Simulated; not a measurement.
# AlRh: uniaxial strain along c

One table from this session's results is given with a row withheld; the runs are named, their logs left out.

Program: an electronic-structure code. Level of theory: DFT PBEsol, scalar-relativistic, plane waves, PAW. These are calculated values, not measurements.

2 further runs of the same task are left out: 2 set aside as unsound or not needed.

## The structure to begin with

Symmetry: Pm-3m, No. 221, cubic system. The conventional cell has a = 2.972 Å, b = 2.972 Å, c = 2.972 Å, α = 90.00°, β = 90.00°, γ = 90.00°. Al (site symmetry m-3m) is surrounded by 8 Rh at 2.57 Å. Rh (site symmetry m-3m) is surrounded by 8 Al at 2.57 Å.

Coordinates:

```xyz
2
Lattice="2.9717 0.0000 0.0000 0.0000 2.9717 0.0000 0.0000 0.0000 2.9717" Properties=species:S:1:pos:R:3 pbc="T T T"
Al    0.0000    0.0000    0.0000
Rh    1.4859    1.4859    1.4859
```

It goes back to an entry of the Materials Project, which need not be the stable form.

This cell was relaxed beforehand with the same method: volume 13.12 Å³/atom, gap on the mesh none (metal).

The unstrained cell was computed beforehand with the same settings: E(σ→0) = -6865.4721 eV for 2 atoms, gap none (metal).

Set-up of the first run:

input.yaml reads:

```yaml
crystal:
  lattice:
    - [2.9828498197, 0.0, 0.0]
    - [0.0, 2.9828498197, 0.0]
    - [0.0, 0.0, 2.9271303337]
  atoms:
    - { symbol: Al, position: [0.0, 0.0, 0.0] }
    - { symbol: Rh, position: [0.5, 0.5, 0.5] }
basis:
  ecutwfc: 420
kpoints:
  mp_grid: { grid: [14, 14, 14] }
hamiltonian:
  xc: pbesol
scf:
  occupations: { method: gaussian, width: 0.1 }
output:
  forces: true
  stress: true
  eigenvalues: true
relax:
  adjacent_minimum: "off"
  f_tol: 0.008
  max_steps: 40
  cell: { stress_tol: 0.015, fix: [c, angles] }
```

On the command line:

```
$ dft run input.yaml --threads 1 --pin off --max-ram 1331MiB --backend cpu --events-out ev --progress --plain --runs-dir out
```

Steps of the session up to this table: Strain -1.5 %; At +1.5 %; At -3.0 %; Strain +3.0 %; Strain -4.5 %; Strain +4.5 %.

One table of the session follows, with a row left open; its other results are not shown here.

Lengths are those of the vectors of the cell that was run; stresses in GPa:

| strain (%) | ΔE (meV/atom) | a (Å) | b (Å) | c (Å) |
| --- | --- | --- | --- | --- |
| -4.5 | 27.3 | 3.012 | 3.012 | 2.838 |
| -3.0 | 11.7 | 2.997 | 2.997 | 2.883 |
| -1.5 | 2.8 | 2.984 | 2.984 | 2.927 |
| +0.0 | 0.0 | 2.972 | 2.972 | 2.972 |
| +1.5 | 2.5 | 2.958 | 2.958 | 3.016 |
| +3.0 | ? | ? | ? | ? |
| +4.5 | 14.9 | 2.925 | 2.925 | 3.105 |

**Question.** Estimate the row for strain (%) = +3.0.

Worked estimate for «ΔE (meV/atom)». A straight line through the neighbours (1.5, 2.5) and (4.5, 14.9) gives 2.5 + (14.9 − 2.5) × (3.0 − 1.5) / (4.5 − 1.5) = 8.7; a parabola fitted to 3 rows on both sides gives 7.5.

**Answer.** ΔE (meV/atom): 8.1; a (Å): 2.942; b (Å): 2.942; c (Å): 3.061. In «ΔE (meV/atom)» the line misses by +0.6 and the parabola by -0.6.

ΔE is over the unstrained cell. Stress in GPa, positive in compression, on the Cartesian axes of the input. 

Wall time of the runs with 2 atoms in the input: PBEsol single point, 2 s; PBEsol cell relaxation (7 runs), 8.3 to 23 s each. They ran on one thread (processor not recorded). The times give a sense of scale, and aren't a controlled comparison. The program was a development build.
